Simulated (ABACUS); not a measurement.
# SrC2 (I4/mmm) in ABACUS: equation of state, part 2 of 2

ABACUS 3.10.1. Earlier steps stand in the parts before.

### 8 Equation of state, PBEsol, 20.23 Å³/atom (volume scaled by 1.06)

Input file INPUT:

```
INPUT_PARAMETERS
suffix              SrC2
calculation         scf
basis_type          pw
pseudo_dir          ./
symmetry            1
dft_functional      pbesol
ecutwfc             82
pseudo_rcut         7
nspin               1
nbands              13
ks_solver           dav
smearing_method     fd
smearing_sigma      0.00367493
scf_thr             1e-08
scf_nmax            100
mixing_type         broyden
mixing_beta         0.7
cal_force           1
cal_stress          1
kpar                4
```

Input file STRU:

```
ATOMIC_SPECIES
Sr 87.6200 Sr.upf
C 12.0110 C.upf

LATTICE_CONSTANT
1.8897261246

LATTICE_VECTORS
-2.0974965176 2.0974965176 3.4493501783
2.0974965176 -2.0974965176 3.4493501783
2.0974965176 2.0974965176 -3.4493501783

ATOMIC_POSITIONS
Direct

Sr
0.0
1
0.0000000000 0.0000000000 0.0000000000 1 1 1

C
0.0
2
0.5880000000 0.5880000000 0.0000000000 1 1 1
0.4120000000 0.4120000000 0.0000000000 1 1 1
```

Input file KPT:

```
K_POINTS
0
Gamma
9 9 9 0 0 0
```

Potentials or basis: PseudoDojo NC SR 0.4.1 PBEsol standard, plane waves.

On the command line:

```
$ OMP_NUM_THREADS=1 mpirun -np 4 abacus > log
```

running log:

```text
ABACUS v3.10.1

               Atomic-orbital Based Ab-initio Computation at UStc

 ------------------------------------------------------------------------------------

 READING GENERAL INFORMATION
                           global_out_dir = OUT.SrC2/
                           global_in_card = INPUT
                               pseudo_dir = ./
                              orbital_dir =
                                    DSIZE = 4
                                    GSIZE = 1

 READING UNITCELL INFORMATION
                                    ntype = 2
                  lattice constant (Bohr) = 1.88973
              lattice constant (Angstrom) = 1

 READING ATOM TYPE 1
                               atom label = Sr
                      L=0, number of zeta = 1
                      L=1, number of zeta = 1
                      L=2, number of zeta = 1
             number of atom for this type = 1

 READING ATOM TYPE 2
                               atom label = C
                      L=0, number of zeta = 1
                      L=1, number of zeta = 1
                      L=2, number of zeta = 1
             number of atom for this type = 2

                        TOTAL ATOM NUMBER = 3
DIRECT COORDINATES
    atom                   x                   y                   z     mag                  vx                  vy                  vz
taud_Sr1            0.0000000000        0.0000000000        0.0000000000  0.0000        0.0000000000        0.0000000000        0.0000000000
taud_C1            0.5880000000        0.5880000000        0.0000000000  0.0000        0.0000000000        0.0000000000        0.0000000000
taud_C2            0.4120000000        0.4120000000        0.0000000000  0.0000        0.0000000000        0.0000000000        0.0000000000

                          Volume (Bohr^3) = 409.634
                             Volume (A^3) = 60.7015

 Lattice vectors: (Cartesian coordinate: in unit of a_0)
              -2.0975             +2.0975            +3.44935
              +2.0975             -2.0975            +3.44935
[... 230 lines left out ...]
----------------------------------------------------------
 E_KohnSham     -92.1537461668       -1253.8160399138
 E_Harris       -90.3788426609       -1229.6672388342
 E_Fermi        0.2182784569         2.9698307642
----------------------------------------------------------
[... 63 lines left out ...]
 Density error is 4.53003175457e-09
                          Error Threshold = 5.60261175476e-10
----------------------------------------------------------
     Energy           Rydberg                 eV
----------------------------------------------------------
 E_KohnSham     -92.3857546538       -1256.9726773223
 E_KS(sigma->0) -92.3857546538       -1256.9726773222
 E_Harris       -92.3855681387       -1256.9701396541
 E_band         -9.0293737006        -122.8509316990
 E_one_elec     -21.4851011744       -292.3197980777
 E_Hartree      16.9282237504        230.3203000242
 E_xc           -24.9136183324       -338.9671671173
 E_Ewald        -62.9152588975       -856.0060121513
 E_entropy(-TS) -0.0000000000        -0.0000000003
 E_descf        0.0000000000         0.0000000000
 E_exx          0.0000000000         0.0000000000
 E_Fermi        0.3788361717         5.1543305442
----------------------------------------------------------

 charge density convergence is achieved
 final etot is -1256.9726773 eV
 EFERMI = 5.1543305442 eV

 STATE ENERGY(eV) AND OCCUPATIONS    NSPIN == 1
 1/19 kpoint (Cartesian) = 0.0000 0.0000 0.0000 (5191 pws)
       1       -29.2125     0.00274348
       2       -11.2023     0.00274348
       3       -11.2023     0.00274348
       4       -11.0897     0.00274348
       5       -8.32449     0.00274348
       6        2.04303     0.00274348
       7        2.10968     0.00274348
       8        3.13859     0.00274348
       9        3.13859     0.00274348
      10        7.89262    4.50652e-27
      11        7.89262    4.50652e-27
      12        9.27034    4.86463e-39
      13        13.0593    5.98422e-72
[... 61 lines left out ...]
 6/19 kpoint (Cartesian) = -0.026487 -0.026487 0.032212 (5148 pws)
       1       -29.2093      0.0219479
       2       -11.2614      0.0219479
       3       -11.2210      0.0219479
       4       -11.1106      0.0219479
       5       -8.21971      0.0219479
       6        1.27694      0.0219479
       7        2.59942      0.0219479
       8        3.00925      0.0219479
       9        3.22403      0.0219479
      10        7.87679    4.94780e-26
      11        8.60924    2.15013e-32
      12        8.92660    3.76567e-35
      13        9.75544    2.38047e-42

[... levels at 13 further k points ...]

------------------------------------------------------------------------------------------
 TOTAL-FORCE (eV/Angstrom)
------------------------------------------------------------------------------------------
                       Sr1         0.0000000000         0.0000000000         0.0000000000
                        C1         0.0000000000         0.0000000000         4.5459944080
                        C2         0.0000000000         0.0000000000        -4.5459944080
------------------------------------------------------------------------------------------

----------------------------------------------------------------
 TOTAL-STRESS (KBAR)
----------------------------------------------------------------
       -40.1366348787        -0.0000000000        -0.0000000000
        -0.0000000000       -40.1366348787         0.0000000000
        -0.0000000000        -0.0000000000        90.5931318931
----------------------------------------------------------------
 TOTAL-PRESSURE: 3.439954 KBAR

 --------------------------------------------
 !FINAL_ETOT_IS -1256.9726773223383134 eV
 --------------------------------------------
```

Wall time 16 s (4 MPI ranks of Intel Xeon 6975P-C (Granite Rapids), shared host); peak memory 0.48 GiB.

Results:

```
Free energy            : -1256.9727 eV
Pressure               : 0.3 GPa
Largest force          : 4.546 eV/Å
Band gap on the k mesh : 1.92 eV, indirect (least direct gap 2.65 eV)
```

Caveat: an odd mesh through Γ misses points on the zone boundary, where band edges often lie; forces of over 1 eV/Å show positions far from the minimum, so gaps and moduli don't describe the material at rest.

### 9 Equation of state, PBEsol

Potentials or basis: PseudoDojo NC SR 0.4.1 PBEsol standard, plane waves.

No new run: the results of the series are fitted here.

What came out:

| Quantity | Value |
| --- | --- |
| Equilibrium volume | 20.34 Å³/atom (rough: see the caveat) |
| Bulk modulus at fixed shape and positions | 73 GPa (rough) |

Energy against volume, from the lowest point:
```
volume (Å³/atom)  energy (meV/atom)
          17.943              79.00
          18.325              53.94
          18.707              34.24
          19.089              19.41
          19.470               9.01
          19.852               2.66
          20.234               0.00
```

Caveat: the minimum lies near or beyond the end of the volumes run; the cell was scaled at fixed shape and fractional positions, which overstates the stiffness of a crystal with free parameters, most of all of layers and chains.
